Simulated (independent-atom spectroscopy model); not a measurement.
Microprobe k-ratios of HPbIO

Material: HPbIO, density 6.76 g/cm³ (from a cell in the Crystallography Open Database). k-ratios are calculated against notional pure-element standards by Monte Carlo with 8000 tracks; absorption is included, secondary fluorescence is not, and H to Be give no line. Absorption of lines under 1 keV comes from tables that are poor there, so their k-ratios are uncertain by tens of per cent; lines near an edge of the matrix are ill-defined too.

Beam 25 keV at normal incidence, take-off angle 40°.

| line | mass share (%) | k-ratio | k / mass fraction | escaping fraction | mean depth (nm) |
| --- | --- | --- | --- | --- | --- |
| Pb Mα | 59.0 | 0.534 | 0.90 | 0.56 | 610 |
| I Lα | 36.1 | 0.284 | 0.79 | 0.62 | 570 |
| O Kα | 4.6 | 0.0149 | 0.33 | 0.09 | 660 |

Run: 0.95 s of CPU time on 1 thread of Intel(R) Xeon(R) Processor @ 2.60GHz (shared host), peak memory 0.87 GiB. The time includes the standards where they had not yet been cached.
